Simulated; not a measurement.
A plane-wave DFT run (scalar-relativistic PAW potentials unless the input names others): input and command.

```yaml
crystal:
  lattice:
    - [3.3056061984, 0.0, 0.0]
    - [-1.6528030992, 2.8627389427, 0.0]
    - [0.0, 0.0, 10.825164]
  atoms:
    - { symbol: In, position: [0.0, 0.0, 0.998534] }
    - { symbol: Ga, position: [0.66666667, 0.33333333, 0.259491] }
    - { symbol: Ga, position: [0.66666667, 0.33333333, 0.738009] }
    - { symbol: Ga, position: [0.0, 0.0, 0.498224] }
    - { symbol: "N", position: [0.66666667, 0.33333333, 0.079963] }
    - { symbol: "N", position: [0.66666667, 0.33333333, 0.555965] }
    - { symbol: "N", position: [0.0, 0.0, 0.316436] }
    - { symbol: "N", position: [0.0, 0.0, 0.795179] }
basis:
  ecutwfc: 420
kpoints:
  mp_grid: { grid: [12, 12, 4] }
hamiltonian:
  xc: pbe
  hubbard: { sites: [{ species: "N", l: f, u_eff: 4.0 }] }
scf:
  occupations: { method: gaussian, width: 0.02 }
  max_iter: 60
output:
  forces: true
  eigenvalues: true
  stress: true
```

```bash
dft run input.yaml --threads 2 --pin off --max-ram 5120MiB --backend cpu --events-out ev --progress --plain --runs-dir out
```

Question: What will the program do with this input?

Answer: The program refuses it, because of a U on a shell that isn't there (hamiltonian.hubbard: not typed → {"sites": [{"species": "N", "l": "f", "u_eff": 4.0}]}). Without that key it is accepted.

Abridged log:
```
Error: inconsistent input (hamiltonian.hubbard.sites[].l, hamiltonian.hubbard.sites[].shell): the file of N doesn't list 4f, and it can't be added: PBE doesn't bind the shell 4f of the free atom, whose level lies at +1.14 eV. Type an atom or ion with it (hamiltonian.pseudopotentials.projection_atoms), take another file or name another shell
```